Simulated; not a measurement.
# YCu: checking dH/dP = V

Theory: DFT PBE, scalar-relativistic, plane waves, PAW. (420 eV cutoff, 12×12×12 k-mesh, Gaussian smearing of 0.10 eV, no spin polarisation)

The relaxed crystal:

```xyz
2
Lattice="3.4817 0.0000 0.0000 0.0000 3.4817 0.0000 0.0000 0.0000 3.4817" Properties=species:S:1:pos:R:3 pbc="T T T"
Y     0.0000    0.0000    0.0000
Cu    1.7409    1.7409    1.7409
```

Cell and atoms were relaxed at each target pressure within the start's symmetry (Pm-3m), at zero temperature; other phases can be more stable under pressure. H = E + PV with P the target; E is the free energy at the smearing used, whose derivative the pressure is, per atom and counted from zero pressure. The mesh named is that at zero pressure; some other pressures ran on another.

| P (GPa) | V (Å³/atom) | E − E0 (meV) | H − H0 (meV) |
| --- | --- | --- | --- |
| 0 | 21.104 | 0.0 | 0.0 |
| 2 | 20.536 | 3.4 | 259.8 |
| 5 | 19.815 | 19.0 | 637.3 |
| 10 | 18.841 | 64.0 | 1239.9 |
| 20 | 17.405 | 197.5 | 2370.1 |
| 40 | 15.523 | 540.8 | 4416.2 |

Thermodynamics gives dH/dP = V along a relaxed path. Integrate V over P by the trapezoid rule and compare with the computed enthalpies.

With 1 eV/Å³ = 160.22 GPa, each step adds the mean volume times ΔP / 160.22:
```tsv
P (GPa)	∫V dP (meV)	H − H0 (meV)	difference (meV)
2	259.9	259.8	0.1
5	637.7	637.3	0.3
10	1240.8	1239.9	1.0
20	2372.0	2370.1	1.9
40	4427.1	4416.2	11.0
```

V(P) curves upward, so the trapezoid rule runs high; integrating a smooth curve through the same points puts that excess at about 12.9 meV at 40 GPa, against the 11.0 meV found.

At 40 GPa, how much of the enthalpy change is stored energy and how much is the PV term?

E rises by 541 meV/atom and PV is 40 × 15.523 / 160.22 = 3875 meV/atom, so PV makes 88 % of ΔH. So between rival structures at high pressure a small difference in volume can outweigh the difference in energy: 1 % of this volume is worth 38.8 meV/atom at this pressure.

What bulk modulus do the lowest pressures give?

From the pressures that the runs reached, -2.01 GPa (21.744 Å³) and 2.00 GPa (20.536 Å³), B = −ΔP/Δln V = 4.01 / 0.0572 = 70 GPa, a mean over that range.

Run times: 7 of the runs behind this (inputs of 2 atoms) took 7.9 to 21 s of wall time each (median 13 s), on 1 to 2 threads of Arm Neoverse V1 (where recorded). Of these: PBE cell relaxation, 7.9 s on 2 threads. Some hosts were shared with other jobs. The program was a development build.
